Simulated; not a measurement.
# Energy ranking of SrNiO₂ structures

All numbers below come from DFT PBE, scalar-relativistic, plane waves, PAW. Settings: cutoff 420 eV, Γ-centred meshes no coarser than 0.19 Å⁻¹ for metals and 0.3 Å⁻¹ for insulators (2π included), Gaussian smearing.

All energies are static (0 K, no zero-point motion). Only the structures computed here compete, so a lower one can exist. The k mesh leaves about 4 meV/atom of noise in metals. Compounds of this kind are mostly antiferromagnets with correlated d electrons. The runs began with parallel moments and used no Hubbard U, so such a phase can lie too high, and one that is known to be stable (NiO, say) can come out unstable. Magnetic atoms first started from parallel or listed moments, and other orders weren't tried. The functional can misorder magnetic and non-magnetic phases.

```csv
#,started from,space group,atoms,V (Å³/atom),ΔE (meV/atom),gap on mesh (eV),net m per atom / largest site m (μB)
1,database cell,Cmcm (No. 63),8,14.3,0,0.00,0.11 / 0.36
2,layered alpha-NaFeO2 type,R-3m (No. 166),4,12.7,262,1.18,0.50 / 1.52
```

The lowest structure: Space group Cmcm (No. 63), orthorhombic, a = 3.723 Å, b = 16.289 Å, c = 3.763 Å. Sr has 7 O at 2.49–2.66 Å and 4 Ni at 3.13 Å (next Sr at 3.72 Å); around Ni lie 4 O at 1.89 Å; around O on Wyckoff site c (2 atoms of the primitive cell) lie 3 Ni at 1.89 Å; around O on Wyckoff site c (2 atoms of the primitive cell) lie 1 Ni at 1.89 Å. Its energy against the elements is -1.79 eV/atom. Energies over the elements count from the lowest elemental structures computed at the same level (O₂ as a molecule), with no empirical corrections.

```xyz
8
Lattice="1.8615 -8.1445 0.0000 1.8615 8.1445 0.0000 0.0000 0.0000 3.7634" Properties=species:S:1:pos:R:3 pbc="T T T"
Sr    1.8615   -2.7172    0.9408
Sr    1.8615    2.7172    2.8225
Ni    1.8615   -7.0990    0.9408
Ni    1.8615    7.0990    2.8225
O     1.8615    7.3023    0.9408
O     1.8615   -7.3023    2.8225
O     1.8615   -5.2102    0.9408
O     1.8615    5.2102    2.8225
```

The second: Space group R-3m (No. 166), trigonal, a = 3.376 Å, c = 15.423 Å. Around Sr lie 6 O at 2.48 Å; Ni is coordinated by 6 O at 2.21 Å; O has 3 Ni at 2.21 Å, 3 Sr at 2.48 Å and 3 O at 2.86 Å (next O at 3.38 Å).

Q: At what pressure would number 2, the only denser structure, take over if both were incompressible?

A: ΔE/ΔV is 262 meV/atom over 14.26 − 12.68 Å³/atom, about 27 GPa. This crude estimate ignores compression.

Time and hardware: 8 of the runs behind this took 2.9 s to 22 min of wall time each (median 43 s), on one thread of various Arm Neoverse processors (where recorded). Of these: PBE relaxation (2 atoms), 87 s; PBE cell relaxation (4 runs), 16 s to 22 min each. Launch command of the longest: `dft run input.yaml --threads 1 --pin off --max-ram 2560MiB --backend cpu --events-out ev --progress --plain --runs-dir out`. The times give a sense of scale, and aren't a controlled comparison. Some hosts were shared, so the times are rough. The program was a development build.
